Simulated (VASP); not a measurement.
# AlAs (P6_3mc) in VASP: a series of runs

One crystal, AlAs, is run at these levels: PBEsol; tasks: single point.

Program: VASP 6.6.1. These are calculated values, not measurements. Logs are shortened: lines on timing, memory, paths and dates and some standing lists are left out, and cuts for length are marked.

### 1 The cell of the first run

The structure is hexagonal, space group P6_3mc (No. 186). Conventional cell: a = 3.945 Å, b = 3.945 Å, c = 6.878 Å, α = 90.00°, β = 90.00°, γ = 120.00°. Around Al (site symmetry 3m) lie 4 As at 2.45 to 2.48 Å. Around As (site symmetry 3m) lie 4 Al at 2.45 to 2.48 Å.

Measurements of this composition are mostly on another form, of space group No. 216.

### 2 Single point, PBEsol (strained and moved within a subgroup)

Contents of INCAR:

```
PREC = Accurate
ENCUT = 520
EDIFF = 1E-6
ISMEAR = 0
SIGMA = 0.02
LREAL = False
LASPH = True
NELM = 100
ALGO = Fast
ISIF = 2
LWAVE = False
LCHARG = False
GGA = PS
NBANDS = 16
```

Contents of KPOINTS:

```
regular mesh
0
Gamma
  9 9 4
```

Contents of POSCAR:

```
AlAs
1.0
    3.9451197931      0.0000000000      0.0000000000
   -1.9725598966      3.4165739618      0.0000000000
    0.0000000000      0.0000000000      6.8783449104
Al As
2 2
Direct
    0.3333333300      0.6666666700      0.0098045839
    0.6666666700      0.3333333300      0.5098045839
    0.3333333300      0.6666666700      0.3661954161
    0.6666666700      0.3333333300      0.8661954161
```

Potentials or basis: VASP PAW PBE potentials, release 64 (Al, As).

Launch:

```bash
cat potpaw_PBE.64/Al/POTCAR potpaw_PBE.64/As/POTCAR > POTCAR
mpirun -np 1 vasp_std > vasp.out
```

OUTCAR:

```text
PREC = Accurate
   ENCUT = 520
   EDIFF = 1E-6
   ISMEAR = 0
   LREAL = False
   LASPH = True
   NELM = 100
   ISIF = 2
   GGA = PS

 ion  position               nearest neighbor table
   1  0.333  0.667  0.010-   3 2.45   4 2.48   4 2.48   4 2.48
   2  0.667  0.333  0.510-   4 2.45   3 2.48   3 2.48   3 2.48
   3  0.333  0.667  0.366-   1 2.45   2 2.48   2 2.48   2 2.48
   4  0.667  0.333  0.866-   2 2.45   1 2.48   1 2.48   1 2.48

  LATTYP: Found a hexagonal cell.
 ALAT       =     3.9451197931
 C/A-ratio  =     1.7435072371

  Lattice vectors:

 A1 = (   3.9451197931,   0.0000000000,   0.0000000000)
 A2 = (  -1.9725598966,   3.4165739618,   0.0000000000)
 A3 = (   0.0000000000,   0.0000000000,   6.8783449104)

Analysis of symmetry for initial positions (statically):
=====================================================================
 Subroutine PRICEL returns:
 Original cell was already a primitive cell.

 Routine SETGRP: Setting up the symmetry group for a
 hexagonal supercell.

 Subroutine GETGRP returns: Found 12 space group operations
 (whereof  6 operations were pure point group operations)
 out of a pool of 24 trial point group operations.

The static configuration has the point symmetry C_3v.
 The point group associated with its full space group is C_6v.

Analysis of symmetry for dynamics (positions and initial velocities):
=====================================================================
 Subroutine PRICEL returns:
 Original cell was already a primitive cell.

 Routine SETGRP: Setting up the symmetry group for a
 hexagonal supercell.

 Subroutine GETGRP returns: Found 12 space group operations
 (whereof  6 operations were pure point group operations)
 out of a pool of 24 trial point group operations.

The dynamic configuration has the point symmetry C_3v.
 The point group associated with its full space group is C_6v.

 Subroutine INISYM returns: Found 12 space group operations
 (whereof  6 operations are pure point group operations),
 and found     1 'primitive' translations

----------------------------------------------------------------------------------------

                                     Primitive cell

  volume of cell :      92.7118

  direct lattice vectors                    reciprocal lattice vectors
     3.945119793  0.000000000  0.000000000     0.253477728  0.146345434  0.000000000
    -1.972559897  3.416573962  0.000000000     0.000000000  0.292690868  0.000000000
[... 95 lines left out ...]
   ISIF   =      2    stress and relaxation
   ISYM   =      2    0-nonsym 1-usesym 2-fastsym
   POTIM  = 0.5000    time-step for ionic-motion
   TEBEG  =    0.0;   TEEND  =   0.0 temperature during run
   PSTRESS=    0.0 pullay stress
   NELECT =      16.0000    total number of electrons
   NUPDOWN=      -1.0000    fix difference up-down
   EMIN   =  10.00;   EMAX   =-10.00  energy-range for DOS
   EFERMI =   0.00;   METHOD = LEGACY
   ISMEAR =     0;   SIGMA  =   0.02  broadening in eV -4-tet -1-fermi 0-gaus
   EFERMI_NEDOS =   21; number of points for ismear=-14 and -15
   IALGO  =     68    algorithm
   IMIX   =      4    mixing-type and parameters
     AMIX     =   0.40;   BMIX     =  1.00
     AMIX_MAG =   1.60;   BMIX_MAG =  1.00
  volume/ion in A,a.u.               =      23.18       156.41
  Fermi-wavevector in a.u.,A,eV,Ry     =   0.911458  1.722405 11.303109  0.830755
  Thomas-Fermi vector in A             =   2.035739
   LORBIT       =      0    0 simple, 1 ext, 2 COOP (PROOUT), +10 PAW based schemes
   GGA     = PS    functional components
   LHFCALC =     F    Hartree Fock is set to
   AEXX    =    0.0000 exact exchange contribution
   IVDW    =     0    specifies the selected vdW correction
   LEPSILON=     F    determine dielectric tensor
   LRPA    =     F    only Hartree local field effects (RPA)
 non-spin polarized calculation
 RMM-DIIS sequential band-by-band and
 Gauss-broadening in eV      SIGMA  =   0.02
  energy-cutoff  :      520.00
  volume of cell :       92.71
 maximum number of plane-waves:      2527
 NGX is ok and might be reduce to    30
   NGX = 15   NGY = 15   NGZ = 25

 number of electron      16.0000000 magnetization

 Free energy of the ion-electron system (eV)
  ---------------------------------------------------
  ext. energy  EPLUGINS =         0.00000000
  ---------------------------------------------------
  free energy    TOTEN  =       -19.99272662 eV

  energy without entropy =      -19.99272662  energy(sigma->0) =      -19.99272662

 E-fermi :   4.1156     XC(G=0):  -9.1181

 val. band max:        4.0030904249   @ k =   0.0000   0.0000   0.0000
 cond. band min:       5.2398365602   @ k =   0.0000   0.0000   0.0000
 fundamental gap:      1.2367461353
 Fermi energy:         4.1155691810

 k-point     1 :       0.0000    0.0000    0.0000
  band No.  band energies     occupation
      1      -8.1352      2.00000
      2      -6.8861      2.00000
      3      -2.2069      2.00000
      4       3.0349      2.00000
      5       3.1531      2.00000
      6       3.1531      2.00000
[... 433 lines left out ...]
      3      -1.2800      2.00000
      4      -1.2800      2.00000
      5      -0.0414      2.00000
      6       0.9612      2.00000
[... 8 lines left out ...]
     15      11.4685      0.00000
     16      11.8130      0.00000

 [... further k-points ...]

------------------------ aborting loop because EDIFF is reached ----------------------------------------

  FORCE on cell =-STRESS in cart. coord.  units (eV):
  Direction    XX          YY          ZZ          XY          YZ          ZX
  --------------------------------------------------------------------------------------
  -------------------------------------------------------------------------------------
  Total        0.1323418      0.1323418     -2.1548571     -0.0000000     -0.0000000      0.0000000
  in kB        2.2870347      2.2870347    -37.2386640     -0.0000000     -0.0000000      0.0000000
  external PRESSURE =     -10.8881982 kB  Pullay stress =       0.0000000 kB

 VOLUME and BASIS-vectors are now :
 -----------------------------------------------------------------------------
  energy-cutoff  :      520.00
  volume of cell :       92.71
      direct lattice vectors                 reciprocal lattice vectors
     3.945119793  0.000000000  0.000000000     0.253477728  0.146345434  0.000000000
    -1.972559897  3.416573962  0.000000000     0.000000000  0.292690868  0.000000000
     0.000000000  0.000000000  6.878344910     0.000000000  0.000000000  0.145383812

 POSITION                                       TOTAL-FORCE (eV/Angst)
 -----------------------------------------------------------------------------------
     -0.00000      2.27772      0.06744        -0.000000      0.000000     -0.646355
      1.97256      1.13886      3.50661         0.000000     -0.000000     -0.646355
     -0.00000      2.27772      2.51882        -0.000000      0.000000      0.646355
      1.97256      1.13886      5.95799         0.000000     -0.000000      0.646355
 -----------------------------------------------------------------------------------
    total drift:                               -0.000004      0.000002      0.000342

  FREE ENERGIE OF THE ION-ELECTRON SYSTEM (eV)
  ---------------------------------------------------
  free  energy   TOTEN  =       -19.9927266233 eV

  energy  without entropy=      -19.9927266233  energy(sigma->0) =      -19.99272662
```

stdout:

```text
POSCAR found type information on POSCAR AlAs
 POSCAR found :  2 types and       4 ions
 scaLAPACK will be used
 -----------------------------------------------------------------------------
|                                                                             |
|                                                                             |
|     You enforced a specific xc type in the INCAR file but a different       |
|     I HOPE YOU KNOW WHAT YOU ARE DOING!                                     |
|                                                                             |
 -----------------------------------------------------------------------------

 LDA part: xc-table for (Slater+PW92), standard interpolation
 POSCAR, INCAR and KPOINTS ok, starting setup
 FFT: planning ... GRIDC
 FFT: planning ... GRID_SOFT
 FFT: planning ... GRID
 WAVECAR not read
 entering main loop
```

Run time: 48 s. Hardware: 1 thread of Intel Xeon Platinum 8259CL at 2.50GHz (Skylake/Cascade Lake), shared host; peak memory 0.23 GiB.

Results:

```
Free energy            : -19.9927 eV
Pressure               : -1.1 GPa
Largest force          : 0.646 eV/Å
Band gap on the k mesh : 1.24 eV, direct
```

Forces in eV/Å, atoms in the order of the input:
```
Al   0.000  0.000 -0.646
Al   0.000  0.000 -0.646
As   0.000  0.000  0.646
As   0.000  0.000  0.646
```

Levels at points of the mesh, in eV from the valence-band top:
```tsv
k point	band 5	band 6	band 7	band 8	band 9	band 10	band 11	band 12
(0.00, 0.00, 0.00)	-0.85	-0.85	0.00	0.00	1.24	2.06	3.91	3.91
(0.00, 0.00, 0.50)	-0.47	-0.47	-0.47	-0.47	2.68	2.68	4.49	4.49
```

Caveat: the PAW data sets were made with another functional, which shifts forces and pressure a little; an odd mesh through Γ misses points on the zone boundary, where band edges often lie.

### 3 Single point, PBEsol (strained and moved within a subgroup)

Contents of INCAR:

```
PREC     = Accurate       # precision mode
ENCUT    = 520            # plane-wave cutoff, eV
EDIFF    = 1E-7           # SCF threshold, eV
ISMEAR   = 0              # smearing method
SIGMA    = 0.02           # smearing width, eV
LREAL    = False          # projectors in reciprocal space
LASPH    = True           # aspherical terms in the spheres
NELM     = 100            # most SCF steps
ALGO     = Fast           # electronic algorithm
ISIF     = 2              # what is computed and relaxed
LWAVE    = False          # write WAVECAR
LCHARG   = False          # write CHGCAR
GGA      = PS             # functional
NBANDS   = 16             # bands
```

Contents of KPOINTS:

```
Automatic mesh
0
Gamma
  9 9 4
```

Contents of POSCAR:

```
AlAs
1.0
    4.0662322371      0.0000000000      0.0000000000
   -2.0331161186      3.5417722001      0.0065164089
    0.0000000000      0.0123662734      6.5046598084
Al As
2 2
Direct
    0.3326896974      0.6653794047      0.0076347118
    0.6561805405      0.3123610710      0.5027892706
    0.3406039354      0.6812078807      0.3662504298
    0.6705258268      0.3410516436      0.8753255878
```

Potentials or basis: VASP PAW PBE potentials, release 64 (Al, As).

Launch:

```bash
cat potpaw_PBE.64/Al/POTCAR potpaw_PBE.64/As/POTCAR > POTCAR
mpirun -np 1 vasp_std > vasp.out
```

Run time: 2.1 min. Hardware: 1 thread of Intel Xeon Platinum 8259CL at 2.50GHz (Skylake/Cascade Lake), shared host; peak memory 0.28 GiB.

It converged, with:

| Property | Result |
| --- | --- |
| Free energy | -19.9331 eV |
| Pressure | -0.8 GPa |
| Largest force | 1.625 eV/Å |
| Band gap on the k mesh | 1.32 eV, direct |

Forces in eV/Å, atoms in the order of the input:
```
Al   0.000  0.245 -1.276
Al   0.000  0.953 -0.435
As   0.000 -0.921  1.339
As   0.000 -0.278  0.372
```

Stress tensor (GPa, compression positive):
```
-3.92  0.00  0.00
 0.00 -2.89  1.21
 0.00  1.21  4.27
```

Levels at points of the mesh, in eV from the valence-band top:
```tsv
k point	band 4	band 5	band 6	band 7	band 8	band 9	band 10	band 11	band 12	band 13
(0.00, 0.00, 0.00)	-1.32	-1.09	-0.48	-0.11	0.00	1.32	1.62	3.57	3.66	4.57
(0.00, 0.00, 0.50)	-3.60	-0.98	-0.75	-0.63	-0.47	2.13	2.17	3.99	4.13	4.36
```

Caveat: the PAW data sets were made with another functional, which shifts forces and pressure a little; an odd mesh through Γ misses points on the zone boundary, where band edges often lie.

### 4 Single point, PBEsol (As replaced by N, lengths x 0.880, strained and moved within the space group)

Contents of INCAR:

```
SYSTEM = AlN
ALGO = Normal
EDIFF = 1E-6
ENCUT = 520
GGA = PS
ISIF = 2
ISMEAR = 0
LASPH = .TRUE.
LCHARG = .FALSE.
LREAL = .FALSE.
LWAVE = .FALSE.
NBANDS = 16
NELM = 100
PREC = Accurate
SIGMA = 0.1
```

Contents of KPOINTS:

```
k-points
0
G
  6 6 4
  0 0 0
```

Contents of POSCAR:

```
AlN
1.0
    3.6456974922      0.0000000000      0.0000000000
   -1.8228487461      3.1572666427      0.0000000000
    0.0000000000      0.0000000000      5.9915857562
Al N
2 2
Direct
    0.3333333300      0.6666666700      0.0006830000
    0.6666666700      0.3333333300      0.5006830000
    0.3333333300      0.6666666700      0.3753170000
    0.6666666700      0.3333333300      0.8753170000
```

Potentials or basis: VASP PAW PBE potentials, release 64 (Al, N).

Launch:

```bash
cat potpaw_PBE.64/Al/POTCAR potpaw_PBE.64/N/POTCAR > POTCAR
mpirun -np 1 vasp_std > vasp.out
```

Wall time 18 s (1 thread of Intel Xeon Platinum 8259CL at 2.50GHz (Skylake/Cascade Lake), shared host); peak memory 0.19 GiB.

The run converged. Its results:

```
Free energy            : -26.5891 eV
Pressure               : -36.2 GPa
Largest force          : 0.159 eV/Å
Band gap on the k mesh : 0.50 eV, direct
```

Forces in eV/Å, atoms in the order of the input:
```
Al   0.000  0.000 -0.159
Al   0.000  0.000 -0.159
N    0.000  0.000  0.159
N    0.000  0.000  0.159
```

Stress tensor (GPa, compression positive):
```
-35.70   0.00   0.00
  0.00 -35.70   0.00
  0.00   0.00 -37.34
```

Levels at points of the mesh, in eV from the valence-band top:
| k point | band 6 | band 7 | band 8 | band 9 | band 10 | band 11 |
| --- | --- | --- | --- | --- | --- | --- |
| (0.00, 0.00, 0.00) | -0.06 | 0.00 | 0.00 | 0.50 | 3.15 | 6.95 |
| (0.50, 0.00, 0.00) | -1.28 | -1.12 | -0.42 | 3.96 | 4.21 | 4.81 |
| (0.00, 0.00, 0.50) | -0.23 | -0.23 | -0.23 | 2.85 | 2.85 | 6.75 |
| (0.50, 0.00, 0.50) | -0.98 | -0.89 | -0.89 | 3.43 | 3.43 | 6.00 |

Caveat: the cell as given lies far from equilibrium; so large a pressure means that the cell lies far from this level's equilibrium, or that cutoff or potentials fall short; the potentials were made for another functional, which shifts forces and pressure.
